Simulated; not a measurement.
All cells below were computed with r2SCAN (plane-wave PAW, no spin polarisation, atoms fixed as given).

Problem. Rank them by formation energy per atom at these unrelaxed geometries, against the elements' usual phases, most negative first.
A.
MoIr2 (500 eV, 8×8×8 mesh on the cell that ran, as a rule the primitive one, fermi-dirac 0.1 eV)
```
Mo Ir
1.0
     0.00000    3.56106    3.56106
     3.56106    0.00000    3.56106
     3.56106    3.56106    0.00000
Mo Ir
2 4
Direct
  0.00000 0.00000 0.00000
  0.25000 0.25000 0.25000
  0.62500 0.62500 0.62500
  0.12500 0.62500 0.62500
  0.62500 0.62500 0.12500
  0.62500 0.12500 0.62500
```
B.
CaGaSiH (500 eV, 7×7×6 mesh on the cell that ran, as a rule the primitive one, fermi-dirac 0.1 eV)
```
H Si Ga Ca
1.0
     4.08668    0.00000    0.00000
    -2.04334    3.53917    0.00000
     0.00000    0.00000    4.75765
H Si Ga Ca
1 1 1 1
Direct
  0.66670 0.33330 0.92500
  0.33330 0.66670 0.43370
  0.66670 0.33330 0.55680
  0.00000 0.00000 0.00000
```
C.
Sb3Au (500 eV, 8×8×8 mesh on the cell that ran, as a rule the primitive one, fermi-dirac 0.1132 eV)
Space group Im-3m (No. 229). a = 6.069 Å, b = 6.069 Å, c = 6.069 Å, α = 90.00°, β = 90.00°, γ = 90.00°
| atom | site | symmetry | x | y | z |
| --- | --- | --- | --- | --- | --- |
| Sb | 6b | 4/mm.m | 0.5000 | 0.0000 | 0.0000 |
| Au | 2a | m-3m | 0.0000 | 0.0000 | 0.0000 |

Solution. B (-0.46 eV), C (0.10 eV), A (0.25 eV).

Origins: CaGaSiH, a database entry at a rescaled volume; Sb3Au, a database entry at a rescaled volume; MoIr2, a known structure type with other elements, at an estimated volume. Caveats for one or more cells: many states at the Fermi level without spin polarisation, so a magnetic state may lie lower.

Timing: 3 timed runs behind this (inputs of 4 to 6 atoms) needed 52 to 66 s of wall time each, on one thread (processor not recorded). The program was a development build.
